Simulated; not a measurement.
Crystal: LaTe.

```
CELL_PARAMETERS angstrom
0.00000 3.21800 3.21800
3.21800 0.00000 3.21800
3.21800 3.21800 0.00000
ATOMIC_POSITIONS crystal
La 0.00000 0.00000 0.00000
Te 0.50000 0.50000 0.50000
```

Program: an electronic-structure code. Alike in all runs: potentials or basis built-in PAW; no spin polarisation; cell as given; k mesh 4 × 4 × 4; cutoff (eV) 420; smearing fermi-dirac 0.05 eV; the mesh is coarse, so values aren't converged.

Problem. Order these runs on this cell by their pressure, lowest first.
A. level B3LYP
B. level HF
C. level HSE03; points for each segment of the path 4
D. level PBEsol0

Solution. D (-1.3 GPa), C (0.7 GPa), A (3.6 GPa), B (7.8 GPa).

Caveats: all runs use coarse meshes; the magnetic or orbital state may not be the lowest; the PAW data sets come from PBE, with cores solved anew for the run's functional, which leaves a small shift of forces and pressure; the thresholds are loose for stress.

Timing: 4 timed runs behind this (inputs of 2 atoms) took 10 s to 3.7 min of wall time each, on 2 threads of AMD EPYC 7R13 (Zen 3) or Intel Xeon Platinum 8375C (Ice Lake), plus one NVIDIA H100 GPU for 3 of the runs. The hosts were shared, so the times are rough. The program was a development build.
